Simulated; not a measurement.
**K3ZnH5: Coordination and H-2 quadrupole coupling**

Cell: a computed structure from the Materials Project (it need not be an observed phase), taken as it stands.

Space group I4/mcm (No. 140); a = 7.4675, c = 11.1121 Å.

| site | Wyckoff | site symmetry | x | y | z |
| --- | --- | --- | --- | --- | --- |
| K1 | 8h | m.2m | 0.6797 | 0.1797 | 0.0000 |
| K5 | 4a | 422 | 0.0000 | 0.0000 | 0.2500 |
| Zn | 4b | -42m | 0.5000 | 0.0000 | 0.2500 |
| H9 | 16l | ..m | 0.6249 | 0.1249 | 0.3382 |
| H17 | 4c | 4/m.. | 0.0000 | 0.0000 | 0.5000 |

One atom of each set is listed; the run and its k-mesh use a cell of 18 atoms with edges of 7.66, 7.66, 7.66 Å.

Computed with an electronic-structure code: DFT, PBE, plane waves and PAW, scalar-relativistic, 420 eV cutoff, Γ-centred 5×5×5 k-points, Fermi–Dirac smearing 0.02 eV.

Q(H-2) = 2.858 mb.

**Question.** Rank these H sites by |C_Q|, smallest first.
A. H9: 1 Zn at 1.64 Å; also 5 K at 2.74–3.11 Å
B. H17: 6 K at 2.74–2.78 Å

**Answer.** B (0.001 MHz, η = 0.00), A (0.052 MHz, η = 0.02).

An axis of threefold or higher order runs through H17, so V_zz lies along it and η is zero. At H9 V_zz points along its bond to Zn (within 1°).

The run behind this (18 atoms in its input) took 26 s on one thread of Intel Xeon Platinum 8259CL (Skylake/Cascade Lake). Launch command: `dft run input.yaml --threads 1 --pin off --max-ram 2560MiB --backend cpu --events-out ev --progress --plain --runs-dir out`. The host was shared, and the program was a development build.
